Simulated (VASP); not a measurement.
# CdSe: local potentials

CdSe, F-43m (no. 216), 2 atoms in the cell. LDA, local potentials; PAW potentials Cd, Se (LDA set).

## Input

INCAR.step1:
```
SYSTEM = CdSe
ALGO = Normal
EDIFF = 1E-6
ENCUT = 750
GGA = CA
ISMEAR = 0
KPAR = 2
LASPH = .True.
LCHARG = .False.
LREAL = .False.
LVHAR = .True.
LWAVE = .True.
NBANDS = 16
NELM = 120
PREC = Accurate
SIGMA = 0.02
```

INCAR.step2, as INCAR.step1 but for:
```
- LVHAR = .True.
- LWAVE = .True.
+ ISTART = 1
+ LVTOT = .True.
+ LWAVE = .False.
```

KPOINTS:
```
Automatic mesh
0
Gamma
  11 11 11
  0 0 0
```

POSCAR:
```
CdSe
1.0
    0.0000000000      3.0702711986      3.0702711986
    3.0702711986      0.0000000000      3.0702711986
    3.0702711986      3.0702711986      0.0000000000
Cd Se
1 1
Direct
    0.0000000000      0.0000000000      0.0000000000
    0.2500000000      0.2500000000      0.2500000000
```

Commands (each step's output is kept before the next begins):
```
cat potpaw_LDA.64/Cd/POTCAR potpaw_LDA.64/Se/POTCAR > POTCAR
cp INCAR.step1 INCAR
mpirun -np 2 vasp_std > vasp.out
cp INCAR.step2 INCAR
mpirun -np 2 vasp_std > vasp.out
```

## Result

- Top filled level over the potential at the emptiest point (eV): -5.58
- Mean exchange-correlation potential (eV): -9.17
- Exchange-correlation potential at the emptiest point (eV): -3.93

Limits: the top filled level is the valence top on the mesh where the run has a gap and the Fermi level where it has none, and both move with the k mesh.

VASP 6.6.1 took 48 s on 2 cores (Intel Xeon Platinum 8259CL @ 2.50GHz (Skylake/Cascade Lake)), a shared host.
